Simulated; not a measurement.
**Coordination and ¹⁷O quadrupole coupling in LiSn2P3O12**

Cell: a Materials Project structure (computed, not necessarily an observed phase), atoms as given.

Space group R-3c:H (No. 167); a = 8.6588, c = 21.3156 Å, γ = 120.00°.

```csv
site,Wyckoff,site symmetry,x,y,z
Li,6b,-3.,0.0000,0.0000,0.5000
Sn,12c,3.,0.0000,0.0000,0.6420
P,18e,.2,0.3721,0.0387,0.0833
O13,36f,1,0.8029,0.8021,0.8091
O14,36f,1,0.9807,0.1670,0.0790
```

One atom of each set is listed; the run and its k-mesh use a cell of 36 atoms with edges of 8.69, 8.69, 8.69 Å.

Computed with an electronic-structure code: DFT, r2SCAN, plane waves and PAW, scalar-relativistic, 500 eV cutoff, Γ-centred 3×3×3 k-points, Fermi–Dirac smearing 0.02 eV.

Q(¹⁷O) = -25.58 mb.

(1) Order the O environments from the weakest to the strongest quadrupole coupling.
A. O14: 1 P at 1.53 Å, 1 Sn at 2.04 Å, 1 Li at 2.28 Å
B. O13: 1 P at 1.52 Å, 1 Sn at 2.00 Å, angle 155°

## Answers

(1) A (6.55 MHz, η = 0.61), B (7.68 MHz, η = 0.17).

At O13 V_zz runs parallel to the line that joins its two neighbours (within 3°). Like point charges on the first shell alone (each adding as 1/d³) would give the same order.

The largest force is 0.3 eV/Å, so the atoms aren't at the calculated equilibrium and relaxing them would move these values. Without spin–orbit coupling (the program notes it for Sn) the gradients can shift by some per cent, and by up to a factor of two, as the program warns.

The run behind this (36 atoms in its input) needed 94 s (wall time) on one thread of Arm Neoverse V2. Command: `dft run input.yaml --threads 1 --pin off --max-ram 2560MiB --backend cpu --events-out ev --progress --plain --runs-dir out`. The host was shared, so the time is rough. The program was a development build.
